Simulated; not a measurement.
# AsRu (Pnma): notebook, part 3 of 3

Earlier steps stand in the parts before.

### 5 Relaxation of cell and atoms, RPBE

File input.yaml:

```yaml
crystal:
  lattice:
    - [5.7315034, 0.0, 0.0]
    - [0.0, 3.34277818, 0.0]
    - [0.0, 0.0, 6.36869092]
  atoms:
    - { symbol: Ru, position: [0.00542911, 0.75, 0.20446356] }
    - { symbol: Ru, position: [0.99457089, 0.25, 0.79553644] }
    - { symbol: Ru, position: [0.50542911, 0.75, 0.29553644] }
    - { symbol: Ru, position: [0.49457089, 0.25, 0.70446356] }
    - { symbol: As, position: [0.80377985, 0.75, 0.56990481] }
    - { symbol: As, position: [0.19622015, 0.25, 0.43009519] }
    - { symbol: As, position: [0.30377985, 0.75, 0.93009519] }
    - { symbol: As, position: [0.69622015, 0.25, 0.06990481] }
hamiltonian:
  xc: rpbe
  pseudopotentials: { kind: paw }
kpoints:
  mp_grid: { grid: [5, 8, 4] }
scf:
  occupations: { method: fermi_dirac, width: 0.05 }
output:
  forces: true
  stress: true
  eigenvalues: true
relax:
  f_tol: 0.01
  max_steps: 40
  cell: { stress_tol: 0.05 }
```

Potentials or basis: built-in PAW.

Launch:

```
$ dft run input.yaml --threads 4 --pin off --max-ram 11264MiB --backend cpu --events-out ev --progress --plain --runs-dir out
```

The program printed:

```text
Warning: RAYON_NUM_THREADS=4 ignored (pool sized by the plan → 4); use --threads N
Engine: dft, aarch64-unknown-linux-gnu
Pseudopotentials: kind: paw
Pseudopotential: Ru, paw, valence charge 16, recommended cutoff 420 eV (normal), Ru.paw
Pseudopotential: As, paw, valence charge 15, recommended cutoff 420 eV (normal), As.paw
Functional definition: RPBE
  parameter kappa = 0.804
  parameter beta = 0.06672455060314922
  exchange = rpbe_x(kappa = kappa, mu = beta*pi^2/3)
  correlation = pbe_c(beta = beta)
Crystal: 8 atoms, lattice volume = 122.019 Å³
Basis set: ecut = 420 eV, 2401 PW (Γ), exchange–correlation on 80×48×90 points (8 copies of the dense FFT grid, shifted against one another)
Bands: 75, of which v1, the nominal top of the filled ones, is band 62 counted from 1 (61 counted from 0)
Symmetry: 8 space group operations
Space group: Pnma (ITA 62), of the structure as read, at distance tolerance 5.0e-5 Å
k-points: 45 of 160
Non-local potential: Ru, projectors of the file, l = 0: 3, l = 1: 2, l = 2: 2, l = 3: 1
Non-local potential: As, projectors of the file, l = 0: 2, l = 1: 2, l = 2: 3, l = 3: 1
PAW form: soft (Blöchl's): semilocal exchange-correlation on the pseudo side does not see the compensation charge
PAW frozen core: Ru, regenerated for the run's functional, and the local potential with it (the file was generated under x = pbe(κ = 0.804, μ = 0.2195149727645171), c = pbe(β = 0.06672455060314922))
PAW frozen core: As, regenerated for the run's functional, and the local potential with it (the file was generated under x = pbe(κ = 0.804, μ = 0.2195149727645171), c = pbe(β = 0.06672455060314922))
PAW one-centre angular grid: Ru, 590 points (default); XC on 64 Gauss nodes
PAW one-centre angular grid: As, 590 points (default); XC on 64 Gauss nodes
Initial density: superposition of atomic densities (neutral atoms: chi_scale 0, normalization atom), corrected by the library's trained network
Initial wavefunctions: pseudopotential atomic-orbital guess
Functional: x = rpbe, c = pbe(β = 0.06672455060314922)
SCF iter   1: F=—  HF=-42993.597666 eV  |F-HF|=—  |Δ(HF+E_count)|=         —  Δρ=9.21e-3  dr2=1.11e-1  ethr=1.77e-3  ⟨swp⟩=5.4  Hψ=11316  notcnv=0  defer=9
preconditioner: auto → Kerker (q_TF=auto, 2.736 Å⁻¹)  [metal: Δε(μ)=0.015 eV  Ē_g=7.952 eV  σ=0.050 eV  W_gap=0.08  n_scr=42 (ndim 8)  ℏωp=24.2 eV  f_vac=0.000  D(μ)=6.96/eV (n_scr^D=72)]
SCF iter   2: F=—  HF=-42993.584978 eV  |F-HF|=—  |Δ(HF+E_count)|=   1.27e-2  Δρ=4.83e-3  dr2=3.40e-2  ethr=8.91e-5  ⟨swp⟩=1.2  Hψ=3941  notcnv=0  defer=115
SCF iter   3: F=—  HF=-42993.578949 eV  |F-HF|=—  |Δ(HF+E_count)|=   6.03e-3  Δρ=7.12e-4  dr2=7.47e-4  ethr=2.74e-5  ⟨swp⟩=2.0  Hψ=4362  notcnv=0  defer=115
SCF iter   4: F=—  HF=-42993.578758 eV  |F-HF|=—  |Δ(HF+E_count)|=   1.91e-4  Δρ=1.97e-4  dr2=6.59e-5  ethr=6.02e-7  ⟨swp⟩=2.0  Hψ=5722  notcnv=0  defer=115
[... 90 lines left out ...]
  E_nonlocal   = -1303.499777
  E_hartree    = 5166.790284
  E_xc         = -1080.393384
  E_vxc        = -1274.756195  (∫ρ·V_xc dr)
  E_paw        = -21246.038464  (= ΣΔE_a)
  E_vpaw       = 33.724121  (= ΣTr[D̂ρ^β])
  E_aug_tail   = -0.000641  (compensation charges beyond the density's cutoff)
  E_ewald      = -15666.245485
  E_core_change = -1.337409  (= ΣΔE_core)
  E_smearing   = -0.054017  (= −TS)
  E_closure    = 0.000000  (closes the sum)
  Σ components = -42993.658442   (vs F -42993.658442, Δ=0.00e0)
--- Forces (eV/Å), atoms counted from 1 ---
  atom   1  Ru     0.00250766    -0.00000000     0.00330496
  atom   2  Ru    -0.00250766     0.00000000    -0.00330496
  atom   3  Ru     0.00250766     0.00000000    -0.00330496
  atom   4  Ru    -0.00250766    -0.00000000     0.00330496
  atom   5  As    -0.00065622    -0.00000000    -0.00238310
  atom   6  As     0.00065622     0.00000000     0.00238310
  atom   7  As    -0.00065622     0.00000000     0.00238310
  atom   8  As     0.00065622     0.00000000    -0.00238310
  max |Σ_I F_I| component: 4.34e-19 eV/Å
--- Stress (GPa, compression-positive) ---
       -0.002515      -0.000000      -0.000000
       -0.000000      -0.046778       0.000000
       -0.000000       0.000000       0.004015
  P = ⅓ Tr σ = -0.0151 GPa (-0.151 kbar)
--- Band table (eV; the first three rows and the last of 45) ---
  k-point 0: bands = ["-54.6808", "-54.6719", "-54.6613", "-54.6527", "-24.9282", "-24.9136", "-24.7361", "-24.7350", "-24.7131", "-24.7033", "-24.6909", "-24.6846", "-24.6678", "-24.6599", "-24.6443", "-24.6238", "-18.4936", "-18.4923", "-18.4849", "-18.4830", "-18.4796", "-18.4790", "-18.4698", "-18.4694", "-18.4381", "-18.4314", "-18.4305", "-18.4297", "-18.4292", "-18.4279", "-18.4274", "-18.4266", "-18.4211", "-18.4187", "-18.4141", "-18.4127", "3.8230", "5.5946", "6.3657", "6.9131", "10.9537", "11.1041", "12.9524", "12.9901", "13.4634", "13.5377", "13.6303", "13.7166", "14.0616", "14.4974", "15.2607", "15.4264", "15.6648", "15.7963", "15.9303", "15.9708", "16.3987", "16.6911", "16.8585", "16.9367", "16.9622", "17.3548", "17.4786", "18.4988", "18.8033", "19.9168", "20.1832", "20.2105", "20.2535", "21.8241", "22.5220", "23.1508", "23.4047", "23.7064", "23.8331"]
  k-point 1: bands = ["-54.6799", "-54.6739", "-54.6594", "-54.6536", "-24.9261", "-24.9157", "-24.7348", "-24.7342", "-24.7112", "-24.6992", "-24.6980", "-24.6772", "-24.6744", "-24.6622", "-24.6409", "-24.6268", "-18.4934", "-18.4924", "-18.4846", "-18.4833", "-18.4795", "-18.4790", "-18.4698", "-18.4695", "-18.4373", "-18.4327", "-18.4303", "-18.4295", "-18.4291", "-18.4284", "-18.4270", "-18.4266", "-18.4210", "-18.4193", "-18.4138", "-18.4128", "4.0135", "5.2033", "6.5248", "6.8619", "10.7991", "12.0370", "12.2870", "13.0230", "13.3510", "13.5748", "13.7630", "13.8782", "14.1916", "14.4983", "14.8799", "15.4259", "15.4895", "15.5858", "15.9454", "15.9958", "16.3496", "16.4317", "16.4590", "16.9379", "17.1156", "17.2397", "18.2507", "18.5411", "19.1200", "19.6490", "20.0155", "20.0986", "20.8495", "21.9661", "21.9740", "23.1172", "23.7575", "24.2875", "24.5302"]
  k-point 2: bands = ["-54.6773", "-54.6773", "-54.6561", "-54.6561", "-24.9209", "-24.9209", "-24.7334", "-24.7334", "-24.7058", "-24.7058", "-24.6878", "-24.6878", "-24.6684", "-24.6684", "-24.6339", "-24.6339", "-18.4929", "-18.4929", "-18.4840", "-18.4840", "-18.4792", "-18.4792", "-18.4697", "-18.4697", "-18.4352", "-18.4352", "-18.4298", "-18.4298", "-18.4289", "-18.4289", "-18.4267", "-18.4267", "-18.4203", "-18.4203", "-18.4132", "-18.4132", "4.5338", "4.5338", "6.7236", "6.7236", "11.3302", "11.3302", "13.0452", "13.0452", "13.5574", "13.5574", "13.7629", "13.7629", "14.2021", "14.2021", "14.9354", "14.9354", "15.3979", "15.3979", "15.9078", "15.9078", "16.3228", "16.3228", "16.6469", "16.6469", "17.1181", "17.1181", "19.1407", "19.1407", "19.4335", "19.4335", "19.4885", "19.4885", "21.7518", "21.7518", "22.4737", "22.4737", "24.6167", "24.6167", "24.8028"]
  k-point 44: bands = ["-54.6671", "-54.6671", "-54.6612", "-54.6612", "-24.8428", "-24.8428", "-24.7811", "-24.7811", "-24.7547", "-24.7547", "-24.7416", "-24.7416", "-24.6616", "-24.6616", "-24.6536", "-24.6536", "-18.4871", "-18.4871", "-18.4868", "-18.4868", "-18.4722", "-18.4722", "-18.4719", "-18.4719", "-18.4327", "-18.4327", "-18.4322", "-18.4322", "-18.4283", "-18.4283", "-18.4275", "-18.4275", "-18.4130", "-18.4130", "-18.4128", "-18.4128", "6.3361", "6.3361", "6.4830", "6.4830", "11.1976", "11.1976", "11.6787", "11.6787", "13.4209", "13.4209", "13.7754", "13.7754", "14.0722", "14.0722", "14.0886", "14.0886", "15.4852", "15.4852", "15.8676", "15.8676", "16.8471", "16.8471", "17.0186", "17.0186", "17.6769", "17.6769", "17.7230", "17.7230", "19.7252", "19.7252", "20.3332", "20.3332", "21.0534", "21.0534", "21.3006", "21.3006", "22.6109", "22.6109", "23.6652"]
--- Relaxed structure (6 steps of the walk, 6 accepted, 1 SCFs on fresh bases) ---
  F+E_penalty+E_count = -42993.65844185 eV   max|allowed force component| = 3.305e-3 eV/Å   (the final SCF, on the basis selected at the relaxed cell)
  cell:  # Å, volume = 125.8502 Å³
    - [5.7648177514762695, -2.990557029313425e-33, -6.676592437536947e-34]
    - [-1.7441791596310552e-33, 3.397781422021212, 4.693878485248447e-18]
    - [-7.418848191467918e-34, 8.942819319403704e-18, 6.424997761816436]
  atoms:
    - { symbol: Ru, position: [0.0006417977254784488, 0.7500000000000001, 0.20350027097924134] }
    - { symbol: Ru, position: [0.9993582022745217, 0.25, 0.7964997290207586] }
    - { symbol: Ru, position: [0.5006417977254785, 0.7500000000000001, 0.2964997290207586] }
    - { symbol: Ru, position: [0.4993582022745215, 0.25, 0.7035002709792414] }
    - { symbol: As, position: [0.8038345713851726, 0.7500000000000001, 0.57021780567305] }
    - { symbol: As, position: [0.19616542861482722, 0.25, 0.4297821943269499] }
    - { symbol: As, position: [0.30383457138517284, 0.7500000000000001, 0.9297821943269499] }
    - { symbol: As, position: [0.6961654286148273, 0.25, 0.07021780567305] }
```

Wall time 43 s (4 threads of Arm Neoverse V2, shared host); peak memory 0.72 GiB.

Results:

* Free energy: -42993.6584 eV
* Relaxed volume: 15.73 Å³/atom
* Relaxed cell: a = 5.765 Å, b = 3.398 Å, c = 6.425 Å, α = 90.00°, β = 90.00°, γ = 90.00°
* Space group after relaxing (to 0.05 Å): Pnma (No. 62)
* Energy gained by relaxing: 10.0 meV/atom
* Ionic steps: 7
* Pressure after relaxing: 0.0 GPa
* Largest force after relaxing: 0.004 eV/Å
* Band gap on the k mesh: none (metal or under the smearing width)

Forces in eV/Å, atoms in the order of the input:
```
Ru   0.003  0.000  0.003
Ru  -0.003  0.000 -0.003
Ru   0.003  0.000 -0.003
Ru  -0.003  0.000  0.003
As  -0.001  0.000 -0.002
As   0.001  0.000  0.002
As  -0.001  0.000  0.002
As   0.001  0.000 -0.002
```

The path:
```csv
step,energy change (eV),largest force (eV/Å),volume (Å³)
1,0.0000,0.1985,122.02
2,-0.0616,0.0615,127.69
3,-0.0753,0.0694,126.00
4,-0.0764,0.0470,125.87
5,-0.0782,0.0264,125.80
6,-0.0783,0.0041,125.85
7,-0.0796,0.0041,125.85
```

Final structure:
```yaml
crystal:
  lattice:
    - [5.76482, 0.00000, 0.00000]
    - [0.00000, 3.39778, 0.00000]
    - [0.00000, 0.00000, 6.42500]
  atoms:
    - { symbol: Ru, position: [0.00064, 0.75000, 0.20350] }
    - { symbol: Ru, position: [0.99936, 0.25000, 0.79650] }
    - { symbol: Ru, position: [0.50064, 0.75000, 0.29650] }
    - { symbol: Ru, position: [0.49936, 0.25000, 0.70350] }
    - { symbol: As, position: [0.80383, 0.75000, 0.57022] }
    - { symbol: As, position: [0.19617, 0.25000, 0.42978] }
    - { symbol: As, position: [0.30383, 0.75000, 0.92978] }
    - { symbol: As, position: [0.69617, 0.25000, 0.07022] }
```

Levels at points of the mesh, in eV from the Fermi level:
```
             k point  band 59  band 60  band 61  band 62  band 63  band 64  band 65  band 66
  (0.00, 0.00, 0.00)    -0.85    -0.78    -0.75    -0.36    -0.23     0.79     1.09     2.20
 (0.00, 0.00, -0.50)    -1.07    -1.07    -0.59    -0.59     1.43     1.43     1.72     1.72
 (0.00, -0.50, 0.00)    -0.74    -0.74    -0.15    -0.15     0.15     0.15     1.35     1.35
(0.00, -0.50, -0.50)    -0.80    -0.80    -0.06    -0.06    -0.01    -0.01     1.30     1.30
```

Caveat: the plane-wave basis is chosen anew once the cell has moved, so the energies of steps on either side of that aren't comparable; the PAW data sets come from PBE, with cores solved anew for the run's functional, which leaves a small shift of forces and pressure.

### 6 Overview

```tsv
level	gap on the mesh (eV)	pressure (GPa)	relaxed volume (Å³/atom)
LDA	none	0.0	14.64
PBE	none	0.0	15.47
PBEsol	none	0.0	14.89
RPBE	none	0.0	15.73
```

Alike in all rows: task relaxation of cell and atoms; potentials or basis built-in PAW; no spin polarisation; cell relaxed; k mesh 5 × 8 × 4; cutoff (eV) 420; smearing fermi-dirac 0.05 eV.

Caveats: the plane-wave basis is chosen anew once the cell has moved, so the energies of steps on either side of that aren't comparable; the PAW data sets come from PBE, with cores solved anew for the run's functional, which leaves a small shift of forces and pressure (some runs).

Total energies depend on the potentials used, so only differences within one code and one set of settings carry meaning.
